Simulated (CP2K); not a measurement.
The system is TaRu.

```
Ta Ru
1.0
     3.05300    0.00000    0.00000
     0.00000    3.05300    0.00000
     0.00000    0.00000    3.38900
Ta Ru
1 1
Direct
  0.50000 0.50000 0.50000
  0.00000 0.00000 0.00000
```

| Item | Value |
| --- | --- |
| Program | CP2K 2026.2 |
| Task | single point |
| Functional | PBE |
| Potentials or basis | POTENTIAL_UZH Ta GTH-PBE-q13, Ru GTH-PBE-q16; TZVP-MOLOPT-PBE-GTH basis |
| Density cutoff | 6123 eV |
| k mesh | 9 × 9 × 8 |
| Occupations | fermi-dirac, width 0.05 eV |
| Spin | no spin polarisation |

On this cell: pressure 2.9 GPa; largest force under 0.003 eV/Å; band gap on the k mesh none (metal or under the smearing width).

The same run follows on a disturbed copy (atoms moved at random, drawn with an rms of 0.05 Å):

```
CELL_PARAMETERS angstrom
3.05300 0.00000 0.00000
0.00000 3.05300 0.00000
0.00000 0.00000 3.38900
ATOMIC_POSITIONS crystal
Ta 0.50184 0.50885 0.48468
Ru 0.00102 0.99335 0.99641
```

Question: What changes?

Answer: The energy (extrapolated to zero smearing) moves by +5.2 meV/atom; pressure 3.2 GPa; largest force 0.336 eV/Å; band gap on the k mesh none (metal or under the smearing width).

Forces in eV/Å, atoms in the order of the input:
```
Ta  -0.014 -0.258  0.215
Ru   0.013  0.259 -0.214
```

Stress tensor (GPa, compression positive):
```
 3.20  0.01  0.00
 0.01  3.03 -0.04
 0.00 -0.04  3.22
```

Caveats: the basis of atomic orbitals isn't converged, which shifts pressures, moduli and gaps.

Run times: of two timed runs behind this (PBE single point; inputs of 2 atoms), the shorter took 1.7 min of wall time and the longer 2 min, on one thread of Arm Neoverse V2. Launch command: `OMP_NUM_THREADS=1 cp2k.psmp -i taru_scf.inp -o taru_scf.out`. The hosts were shared with other jobs.
